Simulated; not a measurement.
La15Si16: frames of a relaxation, V_La, charge +0, atoms relaxed at the host's cell

All numbers are calculated (PBE, no spin polarisation, no spin-orbit coupling; PAW set soft_2, 420 eV, k-mesh 3×2×2 shifted by half a step), not measured.

Positions in Å and forces in eV/Å; free energies count from the last frame.

```
31
Lattice="6.889 6.706 0.000 -2.296 6.706 -6.651 -2.296 6.706 6.651" Properties=species:S:1:pos:R:3:forces:R:3 pbc="T T T" step=1 dE=0.252eV
La    2.296   16.423    1.663   -0.058   -0.117   -0.016
La    0.000    9.717   -4.988    0.083   -0.049   -0.021
La    4.593    9.717    1.663    0.139   -0.031   -0.012
La   -2.296   10.400   -1.663    0.061   -0.026    0.034
La    2.296   10.400    4.988   -0.080    0.048    0.019
La    0.000    3.694   -1.663    0.076   -0.001    0.026
La    2.296   10.400   -1.663   -0.054    0.086   -0.039
La    0.007    6.005    1.678   -0.043    0.527   -0.109
La    2.299   12.694    1.673   -0.150   -0.328   -0.072
La   -2.313   12.715    1.691    0.325   -0.368   -0.201
La    2.296   12.719   -4.988   -0.005   -0.060   -0.025
La    0.000    7.398    4.988    0.019    0.131   -0.046
La    4.593    7.398   -1.663    0.019    0.094   -0.001
La    0.000    7.398   -1.663   -0.062    0.162    0.115
La    2.296   14.103   -1.663    0.001    0.078    0.042
Si    2.296    5.481   -0.416    0.006    0.169   -0.028
Si    4.593   12.187   -0.416   -0.025   -0.004    0.055
Si    0.009   12.149   -0.440   -0.092    0.438   -0.136
Si    2.296   18.892   -0.416    0.009   -0.051    0.006
Si    0.000    1.224    0.416    0.026    0.046    0.054
Si    2.272    7.964    0.390    0.094   -0.397    0.376
Si   -2.286    7.907    0.444   -0.082   -0.148   -0.012
Si    0.000   14.635    0.416    0.037   -0.085    0.017
Si   -2.296    7.930   -3.742    0.019    0.062   -0.055
Si    2.311    7.942    2.895   -0.062   -0.290   -0.181
Si   -2.266    7.924    2.909   -0.143   -0.197   -0.102
Si    2.296    7.930   -3.742    0.039   -0.038   -0.005
Si    0.007   12.185    3.761   -0.069    0.284    0.228
Si    4.593   12.187   -2.909   -0.028   -0.052    0.037
Si    0.000   12.187   -2.909    0.022    0.121    0.035
Si    4.593   12.187    3.742   -0.020   -0.006    0.018
```

```
31
Lattice="6.889 6.706 0.000 -2.296 6.706 -6.651 -2.296 6.706 6.651" Properties=species:S:1:pos:R:3:forces:R:3 pbc="T T T" step=2 dE=0.041eV
La    2.267   16.380    1.655    0.013    0.023    0.058
La    0.024    9.710   -4.996   -0.064   -0.072    0.062
La    4.669    9.694    1.668   -0.051    0.059    0.008
La   -2.269   10.400   -1.661   -0.064    0.062   -0.105
La    2.255   10.423    5.001    0.099   -0.002   -0.005
La    0.031    3.693   -1.646   -0.072    0.087    0.000
La    2.260   10.426   -1.662    0.087   -0.034   -0.058
La   -0.020    6.195    1.650    0.037   -0.180    0.115
La    2.225   12.550    1.654    0.018    0.142    0.093
La   -2.219   12.582    1.639   -0.064    0.137    0.204
La    2.325   12.690   -4.987    0.009    0.068    0.036
La   -0.012    7.450    4.954    0.011   -0.103    0.085
La    4.601    7.429   -1.648   -0.026   -0.042   -0.039
La   -0.016    7.457   -1.617    0.059   -0.126   -0.212
La    2.302   14.133   -1.668   -0.004   -0.051   -0.050
Si    2.293    5.511   -0.368   -0.032    0.115   -0.016
Si    4.579   12.157   -0.411    0.021   -0.001   -0.012
Si   -0.015   12.255   -0.506    0.014    0.160   -0.110
Si    2.309   18.868   -0.417    0.045    0.030   -0.068
Si    0.045    1.203    0.421    0.002   -0.053    0.077
Si    2.325    7.927    0.446    0.071   -0.042    0.022
Si   -2.365    7.864    0.429   -0.060   -0.001    0.055
Si    0.003   14.653    0.420   -0.032   -0.176   -0.087
Si   -2.248    7.910   -3.746   -0.007   -0.079   -0.061
Si    2.330    7.923    2.904    0.051   -0.064   -0.092
Si   -2.356    7.869    2.887   -0.089   -0.026    0.011
Si    2.297    7.944   -3.738   -0.022   -0.147    0.071
Si   -0.016   12.262    3.835   -0.007    0.153    0.061
Si    4.609   12.164   -2.905    0.063    0.032    0.029
Si   -0.008   12.210   -2.953   -0.017    0.117   -0.030
Si    4.579   12.158    3.742    0.012    0.018   -0.043
```

```
31
Lattice="6.889 6.706 0.000 -2.296 6.706 -6.651 -2.296 6.706 6.651" Properties=species:S:1:pos:R:3:forces:R:3 pbc="T T T" step=5 dE=0.000eV
La    2.262   16.382    1.664    0.001    0.001    0.000
La    0.020    9.691   -4.987    0.004    0.004    0.000
La    4.654    9.704    1.664    0.010   -0.001   -0.001
La   -2.278   10.415   -1.690   -0.003    0.000    0.000
La    2.272   10.422    5.003    0.000    0.002    0.000
La    0.018    3.709   -1.633   -0.002   -0.001    0.000
La    2.273   10.422   -1.675   -0.004    0.002    0.000
La   -0.024    6.161    1.664    0.001    0.002    0.000
La    2.225   12.578    1.664    0.000    0.001   -0.002
La   -2.227   12.593    1.664    0.000   -0.001    0.000
La    2.338   12.696   -4.987   -0.003   -0.006   -0.002
La   -0.014    7.442    4.967    0.003   -0.002   -0.001
La    4.602    7.425   -1.647    0.003   -0.001    0.003
La   -0.014    7.442   -1.640   -0.001   -0.002    0.003
La    2.306   14.131   -1.676    0.001   -0.001   -0.002
Si    2.293    5.527   -0.357    0.000    0.000   -0.001
Si    4.576   12.165   -0.403   -0.006    0.000   -0.001
Si   -0.012   12.280   -0.527    0.000    0.000    0.004
Si    2.321   18.875   -0.427    0.000   -0.001    0.002
Si    0.042    1.193    0.429    0.003   -0.002    0.002
Si    2.334    7.910    0.442   -0.001    0.004   -0.001
Si   -2.370    7.866    0.436   -0.001   -0.002    0.001
Si   -0.002   14.622    0.409   -0.002   -0.001    0.001
Si   -2.254    7.898   -3.753    0.004    0.000    0.000
Si    2.335    7.910    2.887   -0.002    0.003   -0.001
Si   -2.370    7.866    2.892   -0.002   -0.001    0.000
Si    2.294    7.917   -3.732   -0.001   -0.001   -0.002
Si   -0.012   12.280    3.854    0.001    0.000   -0.001
Si    4.617   12.169   -2.896    0.001    0.001   -0.002
Si   -0.003   12.232   -2.966   -0.001    0.001    0.000
Si    4.575   12.165    3.731   -0.003   -0.002    0.000
```

Wall times: PBE single point (32 atoms), 6.6 s; PBE cell relaxation (8 atoms), 34 s; PBE relaxation (31 atoms), 1.7 min. They ran on 8 threads of Arm Neoverse V2. Launch command: `dft run input.yaml --threads 8 --pin off --max-ram 14336MiB --backend cpu --events-out ev --progress --plain --runs-dir out`. This isn't a like-for-like benchmark. The machines were shared, and the program was a development build.
